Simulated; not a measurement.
## Ag, fcc: geometry optimisation

All numbers below come from an electronic-structure code, DFT, revPBE, plane waves (420 eV) with PAW, scalar-relativistic. (PAW data from PBE, frozen cores regenerated.)

k-point mesh 13×13×13, Fermi-Dirac smearing 0.1 eV, no spin polarisation. Cell and atoms relax.

Starting structure:

```yaml
crystal:
  lattice:
    - [0.0, 2.0431, 2.0431]
    - [2.0431, 0.0, 2.0431]
    - [2.0431, 2.0431, 0.0]
  atoms:
    - { symbol: Ag, position: [0.0, 0.0, 0.0] }
hamiltonian:
  xc: revpbe
  pseudopotentials:
    kind: paw
    paw:
      Ag: "pseudopotentials/Ag.paw"
basis:
  ecutwfc: 420
  fft_grid_basis: typed
kpoints:
  mp_grid: { grid: [13, 13, 13], shift: [0, 0, 0] }
magnetization:
  spin_polarized: false
scf:
  occupations: { method: fermi_dirac, width: 0.1 }
relax:
  max_steps: 60
  f_tol: 0.01
  cell: {}
```

Q: What cell does the relaxation end in?

A: Fm-3m with a = 4.193 Å; 18.43 Å³ per atom against 17.06 at the start (8.1 %).

Q: How much energy does the relaxation gain?

A: 29.4 meV per atom.

Path of the relaxation (the plane waves are chosen anew near the end, which can shift the energy a little):

```tsv
step	E − E(final) (meV/atom)	V (Å³/atom)	P (GPa)	max force (eV/Å)
0	29.38	17.057	7.52	0.000
1	9.17	19.272	-3.03	0.000
2	0.82	18.579	-0.60	0.000
3	0.47	18.416	0.07	0.000
4	0.48	18.432	0.00	0.000
5	0.00	18.432	-0.03	0.000
```

Run time: a run of the revPBE relaxation behind this took 3.1 s on 4 threads (processor not recorded). The program was a development build.
